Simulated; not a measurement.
Structure: H₄NI (P4/nmm) from a database structure, at its r2SCAN+rVV10 minimum. The symmetry is P4/nmm (No. 129, tetragonal); conventional cell a = 6.066 Å, c = 4.318 Å, 13.24 Å³ an atom. H is surrounded by 1 N at 1.03 Å and 1 I at 2.63 Å; I is surrounded by 4 H at 2.63 Å; N is surrounded by 4 H at 1.03 Å.

```cif
data_structure
_symmetry_space_group_name_H-M 'P 1'
_symmetry_Int_Tables_number 1
_cell_length_a 6.0659
_cell_length_b 6.0659
_cell_length_c 4.3180
_cell_angle_alpha 90.000
_cell_angle_beta 90.000
_cell_angle_gamma 90.000
_cell_volume 158.88
loop_
_atom_site_label
_atom_site_type_symbol
_atom_site_fract_x
_atom_site_fract_y
_atom_site_fract_z
_atom_site_occupancy
H1 H 0.36084 0.50000 0.13784 1
H2 H 0.63916 0.50000 0.13784 1
H3 H 0.86084 0.00000 0.86216 1
H4 H 0.13916 0.00000 0.86216 1
H5 H 0.50000 0.36084 0.86216 1
H6 H 0.50000 0.63916 0.86216 1
H7 H 0.00000 0.86084 0.13784 1
H8 H 0.00000 0.13916 0.13784 1
I1 I 0.00000 0.50000 0.47508 1
I2 I 0.50000 0.00000 0.52492 1
N1 N 0.50000 0.50000 0.00000 1
N2 N 0.00000 0.00000 0.00000 1
```

4 runs of a PAW code on this cell differ in the functional (and in the settings that go with it). Levels are in eV from each run's valence top; v1 is the last filled band, c1 the first empty one.

Run A, mean stress +0.7 GPa (compression positive):

| point | v2 | v1 | c1 | c2 |
| --- | --- | --- | --- | --- |
| Γ | -0.19 | 0.00 | 4.71 | 5.18 |
| X | -0.16 | -0.16 | 6.30 | 6.30 |
| M | -0.23 | -0.23 | 7.09 | 7.09 |
| Z | -0.23 | -0.23 | 7.06 | 7.14 |

Run B, mean stress +0.6 GPa (compression positive):

| point | v2 | v1 | c1 | c2 |
| --- | --- | --- | --- | --- |
| Γ | -0.20 | 0.00 | 5.39 | 5.89 |
| X | -0.16 | -0.16 | 7.01 | 7.01 |
| M | -0.23 | -0.23 | 7.79 | 7.79 |
| Z | -0.23 | -0.23 | 7.76 | 7.85 |

Run C, mean stress +0.5 GPa (compression positive):

| point | v2 | v1 | c1 | c2 |
| --- | --- | --- | --- | --- |
| Γ | -0.17 | 0.00 | 4.24 | 4.63 |
| X | -0.15 | -0.15 | 5.77 | 5.77 |
| M | -0.22 | -0.22 | 6.65 | 6.65 |
| Z | -0.22 | -0.22 | 6.58 | 6.62 |

Run D, mean stress +2.0 GPa (compression positive):

| point | v2 | v1 | c1 | c2 |
| --- | --- | --- | --- | --- |
| Γ | -0.17 | 0.00 | 3.67 | 4.20 |
| X | -0.15 | -0.15 | 5.22 | 5.22 |
| M | -0.21 | -0.21 | 6.02 | 6.02 |
| Z | -0.22 | -0.22 | 5.98 | 6.08 |

Problem. Match the runs to PBE, r2SCAN, HSE06, PBE0.

Solution. A is HSE06, B is PBE0, C is r2SCAN, D is PBE. In order of the gap: PBE 3.67, r2SCAN 4.24, HSE06 4.71, PBE0 5.39 eV.

Calculated for a static, non-magnetic cell.

Spin-orbit coupling is left out, which matters wherever the heavy atoms make up the band edges.

The program warns that its thresholds are loose for a hybrid's stress.

The meshes of the hybrids are coarse, so their gaps aren't converged to the digits shown.

Run times: 6 timed runs behind this (inputs of 12 atoms) took 21 to 94 s of wall time each (median 32 s), on one NVIDIA H100 GPU, with 2 threads of AMD EPYC 7R13 (Zen 3). For example: PBE band structure, 21 s; r2SCAN single point, 28 s; r2SCAN+rVV10 relaxation, 33 s; HSE06 single point, 86 s; PBE0 single point, 94 s. This isn't a like-for-like benchmark. The hosts were shared with other jobs. The program was a development build.
